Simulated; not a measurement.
LaRh3B2

Computed with an electronic-structure code (plane waves, PAW, 420 eV cutoff): PBE with spin–orbit coupling, two-component spinors, 6×6×10 k-mesh, Gaussian smearing of 0.05 eV. The datasets are the program's generated set soft_2.

```cif
data_structure
_symmetry_space_group_name_H-M 'P6/mmm'
_symmetry_Int_Tables_number 191
_cell_length_a 5.4907
_cell_length_b 5.4907
_cell_length_c 3.1737
_cell_angle_alpha 90.000
_cell_angle_beta 90.000
_cell_angle_gamma 120.000
_cell_volume 82.86
loop_
_atom_site_label
_atom_site_type_symbol
_atom_site_symmetry_multiplicity
_atom_site_Wyckoff_symbol
_atom_site_fract_x
_atom_site_fract_y
_atom_site_fract_z
_atom_site_occupancy
La1 La 1 a 0.00000 0.00000 0.00000 1
B1 B 2 c 0.33333 0.66667 0.00000 1
Rh1 Rh 3 g 0.50000 0.00000 0.50000 1
```

The chain of runs began from a cell as deposited in COD, expanded in volume.

The pressure at this geometry is 0.0 GPa.

Q: Which orbitals carry the states at the Fermi level, and how many states are there?

A: Within 0.1 eV of it: Rh 4d 51 %, B 2p 25 %, La 5d 12 % (shares among the projected shells). The density of states at the Fermi level is about 3.2 states/eV per cell, averaged over 0.3 eV.

Density of states (tetrahedra, averaged over 0.3 eV; states/eV per cell of 6 atoms; energy in eV from the Fermi level; projections on Löwdin-orthogonalised atomic orbitals, summed over sites):

```
    E  total  Rh 4d  B 2p  La 5d  Rh 5s  B 2s
-6.70    0.2    0.1   0.0    0.0    0.0   0.1
-6.40    0.4    0.2   0.1    0.0    0.0   0.1
-6.10    0.8    0.4   0.3    0.0    0.0   0.1
-5.80    1.1    0.5   0.3    0.1    0.0   0.1
-5.50    2.1    1.1   0.6    0.1    0.1   0.1
-5.20    3.8    2.1   1.3    0.1    0.2   0.0
-4.90    5.0    3.1   1.4    0.2    0.1   0.1
-4.60    6.1    3.9   1.5    0.2    0.1   0.1
-4.30    6.1    4.4   1.1    0.3    0.1   0.1
-4.00    7.9    5.7   1.2    0.5    0.1   0.1
-3.70    5.5    4.1   0.8    0.3    0.1   0.1
-3.40    7.0    5.0   1.1    0.4    0.1   0.1
-3.10    7.2    5.2   0.8    0.5    0.2   0.0
-2.80    4.6    3.2   0.8    0.3    0.1   0.1
-2.50    5.8    4.4   0.5    0.5    0.1   0.0
-2.20    5.6    4.5   0.3    0.5    0.2   0.0
-1.90    9.8    8.3   0.4    0.6    0.2   0.1
-1.60    9.2    7.8   0.4    0.4    0.1   0.0
-1.30    7.3    6.3   0.4    0.3    0.1   0.0
-1.00    3.3    2.6   0.3    0.1    0.0   0.0
-0.70    2.5    1.6   0.3    0.3    0.0   0.0
-0.40    2.1    1.1   0.5    0.2    0.0   0.0
-0.10    3.3    1.7   0.8    0.4    0.1   0.1
 0.20    2.4    1.1   0.6    0.4    0.1   0.0
 0.50    2.5    0.9   0.4    0.8    0.0   0.0
 0.80    2.5    1.0   0.4    0.7    0.0   0.1
 1.10    2.5    1.0   0.5    0.6    0.0   0.1
 1.40    3.5    1.3   0.6    0.9    0.1   0.1
 1.70    6.9    2.4   1.5    1.5    0.2   0.1
```

Wall times with 6 atoms in the input: PBE single point, 20 s; PBE single point with spin-orbit coupling, 28 s. They ran on 4 threads of Arm Neoverse V2. Launch command: `dft run input.yaml --threads 4 --pin off --max-ram 7168MiB --backend cpu --events-out ev --progress --plain --runs-dir out`. The times give a sense of scale, and aren't a controlled comparison. The hosts were shared, and the program was a development build.
